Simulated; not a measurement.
## SnO2 — electric field gradients

The cell is a computed structure from the Materials Project (it need not be an observed phase).

```
CELL_PARAMETERS angstrom
4.73515 0.00000 0.00000
0.00000 5.75091 0.00000
0.00000 0.00000 5.24711
ATOMIC_POSITIONS crystal
Sn 0.50000 0.66545 0.75000
Sn 0.00000 0.83455 0.25000
Sn 0.50000 0.33455 0.25000
Sn 0.00000 0.16545 0.75000
O 0.73031 0.60712 0.07860
O 0.23031 0.89288 0.92140
O 0.76969 0.89288 0.57860
O 0.26969 0.60712 0.42140
O 0.73031 0.39288 0.57860
O 0.23031 0.10712 0.42140
O 0.76969 0.10712 0.07860
O 0.26969 0.39288 0.92140
```

Atom numbers follow the list; atoms alike are taken as one site, whose name carries the number of the first.

Computed with an electronic-structure code: DFT, PBE, plane waves and PAW (field gradients read without the response of the frozen cores, which leaves them typically 4 to 6 % off), scalar-relativistic, 420 eV cutoff, Γ-centred 5×4×5 k-points, Fermi–Dirac smearing 0.02 eV.

C_Q = eQV_zz/h, which is 24.18 MHz for Q = 1 b and V_zz = 10²¹ V/m²; η = (V_xx − V_yy)/V_zz. Directions are in the Cartesian axes of the cell vectors above, for the atom listed; none is given where the gradient is under 0.02 or η is above 0.95.

| site | first atom | first shell | V_zz (10²¹ V/m²) | η | direction of V_zz (x, y, z) |
| --- | --- | --- | --- | --- | --- |
| Sn | 1 | 6 O at 2.04–2.11 Å | -2.57 | 0.59 | -0.42 0.00 0.91 |
| O | 5 | 3 Sn at 2.04–2.11 Å; also 1 Sn at 3.32 Å | -10.82 | 0.42 | 0.71 -0.55 -0.44 |

At O V_zz stands upright on the plane through its three neighbours (within 2°).

At this cell the PBE pressure is 7 GPa, so with PBE the cell would grow if it were relaxed. The entry's cell may itself be off. Without spin–orbit coupling (the program notes it for Sn) the gradients can shift by some per cent, and by up to a factor of two, as the program warns.

Run time: the run behind this (12 atoms in its input) took 11 s (wall time) on one thread of Intel Xeon Platinum 8488C (Sapphire Rapids), with a peak memory of 0.53 GiB. The command was `dft run input.yaml --threads 1 --pin off --max-ram 3072MiB --backend cpu --events-out ev --progress --plain --runs-dir out`. The host was shared, and the program was a development build.
